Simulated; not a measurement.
Input file:

```yaml
crystal:
  lattice:
    - [3.8691915625, 0.0, 0.0]
    - [0.0, 3.8691915625, 0.0]
    - [0.0, 0.0, 3.8691915625]
  atoms:
    - { symbol: Na, position: [0.0, 0.0, 0.0] }
    - { symbol: W, position: [0.5, 0.5, 0.5] }
    - { symbol: O, position: [0.5, 0.5, 0.0] }
    - { symbol: O, position: [0.0, 0.5, 0.5] }
    - { symbol: O, position: [0.5, 0.0, 0.5] }
basis:
  ecutwfc: 420
kpoints:
  mp_grid: { grid: [10, 10, 10] }
hamiltonian:
  xc: pbe
scf:
  occupations: { method: gaussian, width: 0.1 }
output:
  forces: true
  stress: true
  eigenvalues: true
```

Command:
```bash
dft run input.yaml --threads 1 --pin off --max-ram 2560MiB --backend cpu --events-out ev --progress --plain --runs-dir out
```

These are results of DFT PBE, scalar-relativistic, plane waves, PAW, not measurements.

From the run's log, abridged:

```
Pseudopotentials: kind: paw
Pseudopotential: Na, paw, valence charge 9, recommended cutoff 420 eV (normal)
Pseudopotential: W, paw, valence charge 14, recommended cutoff 420 eV (normal)
Pseudopotential: O, paw, valence charge 6, recommended cutoff 420 eV (normal)
Functional definition: PBE
Crystal: 5 atoms, lattice volume = 57.924 Å³
Basis set: ecut = 420 eV, 1141 PW (Γ), exchange–correlation on 54×54×54 points (8 copies of the dense FFT grid, shifted against one another)
Bands: 26, of which v1, the nominal top of the filled ones, is band 21 counted from 1 (20 counted from 0)
Symmetry: 48 space group operations
Space group: Pm-3m (ITA 221), of the structure as read, at distance tolerance 3.9e-5 Å
k-points: 56 of 1000
Initial density: superposition of atomic densities (neutral atoms: chi_scale 0, normalization atom), corrected by the library's trained network
Initial wavefunctions: pseudopotential atomic-orbital guess
Functional: x = pbe(κ = 0.804, μ = 0.21951497), c = pbe(β = 0.06672455)
SCF iter   1: F=—  HF=-13576.665129 eV  |F-HF|=—  |Δ(HF+E_count)|=         —  Δρ=1.89e-3  dr2=6.78e-4  ethr=1.77e-3  ⟨swp⟩=5.5  Hψ=6546  notcnv=0
SCF iter   2: F=—  HF=-13576.665543 eV  |F-HF|=—  |Δ(HF+E_count)|=   4.13e-4  Δρ=4.06e-4  dr2=4.48e-5  ethr=1.65e-6  ⟨swp⟩=2.0  Hψ=3044  notcnv=0
SCF iter   3: F=—  HF=-13576.666813 eV  |F-HF|=—  |Δ(HF+E_count)|=   1.27e-3  Δρ=1.24e-4  dr2=5.52e-6  ethr=1.09e-7  ⟨swp⟩=2.0  Hψ=2091  notcnv=0
SCF iter   4: F=—  HF=-13576.666812 eV  |F-HF|=—  |Δ(HF+E_count)|=   6.99e-7  Δρ=2.82e-5  dr2=4.38e-7  ethr=1.35e-8  ⟨swp⟩=2.0  Hψ=1899  notcnv=0
SCF iter   5: F=-13576.666812 eV  HF=-13576.666812 eV  |F-HF|=2.83e-8  |Δ(HF+E_count)|=   2.53e-8  Δρ=9.14e-6  dr2=3.18e-8  ethr=1.07e-9  ⟨swp⟩=2.2  Hψ=2320  notcnv=0
SCF iter   6: F=-13576.666812 eV  HF=-13576.666812 eV  |F-HF|=1.02e-9  |Δ(HF+E_count)|=   9.34e-9  Δρ=2.46e-6  dr2=2.05e-9  ethr=7.75e-11  ⟨swp⟩=5.5  Hψ=5760  notcnv=0
SCF 1 converged in 6 iterations: F = -13576.666812 eV  dr2 = 2.05e-9
SCF converged after 6 iterations
Free energy (F): -13576.666812 eV
Harris-Foulkes:  -13576.666812 eV  (|F-HF|=1.02e-9)
Internal energy: -13576.654782 eV  (E = F + TS)
E sigma→0 (E₀):  -13576.660797 eV
Entropy (-TS):   -0.012030 eV (-2.406 meV/atom)
Fermi energy:    11.305863 eV
--- Per-component energies (eV) ---
  E_band       = -409.388014
  E_kinetic    = 1099.353130
  E_local      = -3121.491660  (includes V_loc(G=0)·N_el)
  E_nonlocal   = 257.771579
  E_hartree    = 1099.188917
  E_xc         = -527.643053
  E_vxc        = -571.724236  (∫ρ·V_xc dr)
  E_paw        = -9299.814196  (= ΣΔE_a)
  E_vpaw       = -271.682486  (= ΣTr[D̂ρ^β])
  E_aug_tail   = 0.007259  (compensation charges beyond the density's cutoff)
  E_ewald      = -3084.026759
  E_smearing   = -0.012030  (= −TS)
--- Forces (eV/Å), atoms counted from 1 ---
  atom   1  Na     0.00000000     0.00000000     0.00000000
  atom   2  W      0.00000000     0.00000000     0.00000000
  atom   3  O      0.00000000     0.00000000     0.00000000
  atom   4  O      0.00000000     0.00000000     0.00000000
  atom   5  O      0.00000000     0.00000000     0.00000000
--- Stress (GPa, compression-positive) ---
        6.777321       0.000000       0.000000
        0.000000       6.777321       0.000000
        0.000000       0.000000       6.777321
  P = ⅓ Tr σ = 6.7773 GPa (67.773 kbar)
--- Band table (eV; the first three rows and the last of 56) ---
  k-point 0: bands = ["-64.7806", "-41.4334", "-29.0879", "-29.0879", "-29.0879", "-13.3461", "-13.3461", "-13.3461", "-9.7140", "-8.8101", "-8.8101", "5.4162", "5.4162", "5.4162", "7.2398", "7.2398", "7.2398", "7.5608", "7.5608", "7.5608", "9.8719", "9.8719", "9.8719", "13.6403", "14.6879", "14.6879"]
  k-point 1: bands = ["-64.7806", "-41.4334", "-29.0948", "-29.0876", "-29.0876", "-13.3497", "-13.3460", "-13.3460", "-9.6616", "-8.8077", "-8.7508", "5.1830", "5.4078", "5.4078", "7.0259", "7.0259", "7.1735", "7.2013", "7.5030", "7.5030", "9.8799", "10.2721", "10.2721", "13.8322", "14.6896", "15.1788"]
  k-point 2: bands = ["-64.7805", "-41.4333", "-29.1128", "-29.0867", "-29.0867", "-13.3590", "-13.3456", "-13.3456", "-9.5436", "-8.8015", "-8.5625", "4.4442", "5.3774", "5.3774", "6.5162", "6.5594", "6.5594", "7.1016", "7.4767", "7.4767", "9.9009", "11.1258", "11.1258", "14.3243", "14.6939", "16.2104"]
  k-point 55: bands = ["-64.7799", "-41.4322", "-29.1520", "-29.1520", "-29.1520", "-13.3593", "-13.3593", "-13.3593", "-7.7507", "-7.7507", "-7.7507", "2.2427", "2.2427", "2.3304", "3.2982", "3.2982", "3.2982", "8.4016", "8.4016", "8.4016", "14.3978", "14.3978", "14.3978", "16.2535", "20.5633", "20.5633"]
```

The calculation finished and met its thresholds.

The run took 3.3 s on 1 thread of Arm Neoverse V2 (shared host), peak memory 0.35 GiB.

Spin–orbit coupling is left out, which can shift energies with elements as heavy as these. Spin polarisation was left out, and a magnetic state may lie lower.